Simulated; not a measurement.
Calculated gradients around a point defect for ZrSe2 with oxygen replacing Se

Defect: oxygen replacing Se, neutral cell, 24 atoms; a supercell of ZrSe2 (CdI2 type, P-3m1) built from a computed structure from the Materials Project (it need not be an observed phase), with the ions relaxed around the defect (PBE).

Space group P3m1 (No. 156); a = 7.6223, c = 12.7998 Å, γ = 120.00°.

```
site  Wyckoff  site symmetry       x       y       z
 Zr1       3d            .m.  0.6666  0.8333  0.9975
 Zr2       3d            .m.  0.6881  0.8440  0.4950
 Zr3       1c            3m.  0.6667  0.3333  0.9981
 Zr4       1c            3m.  0.6667  0.3333  0.4940
   O       1a            3m.  0.0000  0.0000  0.4458
Se10       1a            3m.  0.0000  0.0000  0.8744
Se11       3d            .m.  0.0039  0.5019  0.3744
Se12       3d            .m.  0.9995  0.4998  0.8752
Se17       3d            .m.  0.8337  0.1663  0.1210
Se18       3d            .m.  0.8290  0.1710  0.6219
Se23       1b            3m.  0.3333  0.6667  0.1202
Se24       1b            3m.  0.3333  0.6667  0.6127
```

One atom of each set is listed.

Method: Kohn–Sham DFT, PBE, plane waves and PAW, scalar-relativistic, 420 eV cutoff, Γ-centred 3×3×2 k-points, Fermi–Dirac smearing 0.01 eV.

Conventions: |V_zz| ≥ |V_yy| ≥ |V_xx|, η = (V_xx − V_yy)/V_zz, C_Q = eQV_zz/h.

Moments used: Q(17O) = -25.58 mb; Q(91Zr) = -176.0 mb. A dash for C_Q marks nuclei without such a moment.

The last gradient column comes from a run on the pure host: its own cell of 3 atoms at the same lattice, PBE, 10×10×5 k-points, ions relaxed with PBE. Small differences can come from the two k-meshes.

Problem. What gradients do the nuclei at and around the defect feel?

Solution. The run is not spin-polarised.

```tsv
site	atoms alike	distance (Å)	to the next image (Å)	V_zz (10²¹ V/m²)	η	C_Q (MHz)	V_zz (η) in the pure host
O	1	0.00	7.62	-0.92	0.00	0.567	Se -0.40 (0.00)
Zr2	3	2.15	5.96	-5.31	0.46	22.6	-2.38 (0.00)
Se18	3	3.19	6.20	-4.41	0.13	–	-0.40 (0.00)
Se11	3	3.92	3.92	-1.41	0.15	–	-0.40 (0.00)
Zr4	1	4.44	4.44	-2.84	0.00	12.1	-2.38 (0.00)
Se17	3	4.70	7.16	-0.55	0.28	–	-0.40 (0.00)
Se24	1	4.89	4.89	-9.80	0.00	–	-0.40 (0.00)
Se10	1	5.49	7.31	-0.024	0.00	–	-0.40 (0.00)
Se23	1	6.06	6.06	0.28	0.00	–	-0.40 (0.00)
Se12	3	6.69	6.69	0.32	0.26	–	-0.40 (0.00)
Zr3	1	7.23	7.23	-2.17	0.00	9.22	-2.38 (0.00)
```

The nearest sites are listed, then the nearest (where missing) and the farthest of each element: 11 of 12 sites, with |V_zz| up to 2.17 on the others.

Against the pure host, among the host's own atoms, the gradient tensor moves most on Se24 at 4.89 Å, by 9.40 along its most changed direction (V_zz from -0.40 to -9.80); on Zr3, the farthest listed (7.23 Å), it moves by 0.22. On Zr2, Se18 and Se11 the largest value lies along another axis than in the host, so the two V_zz can't be compared directly. On Se23 and Se12 the defect's part outweighs the host's, and V_zz turns sign along the same axis.

The impurity has 3 Zr at 2.15 Å. It stands 0.9 Å off the host's site.

The defect repeats with the cell of 24 atoms, so it feels its images. Se11, Zr4, Se24, Se23, Se12 and Zr3 lie about as near to a second image as to the first, so V_zz and η there (zeros too) aren't those beside a lone defect. The relaxation keeps the site symmetry 3m of the start, so the impurity can move only along its axis; a start off the site could end lower. Without spin–orbit coupling (the program notes it for Zr) the gradients can shift by some per cent, and by up to a factor of two as the program warns. With a gap of 0.5 eV on this mesh, small gradients can still move by 0.1 × 10²¹ V/m² or more as the k-mesh gets denser.

The relaxation (9 steps) took 12 min of wall time (12 min of CPU time) and 1.6 GiB at its peak, on 1 thread of Arm Neoverse V1 (aarch64; 8 cores open to the job, memory cap 3.0 GiB, no GPU), a shared host with a load of 0.4 a core.
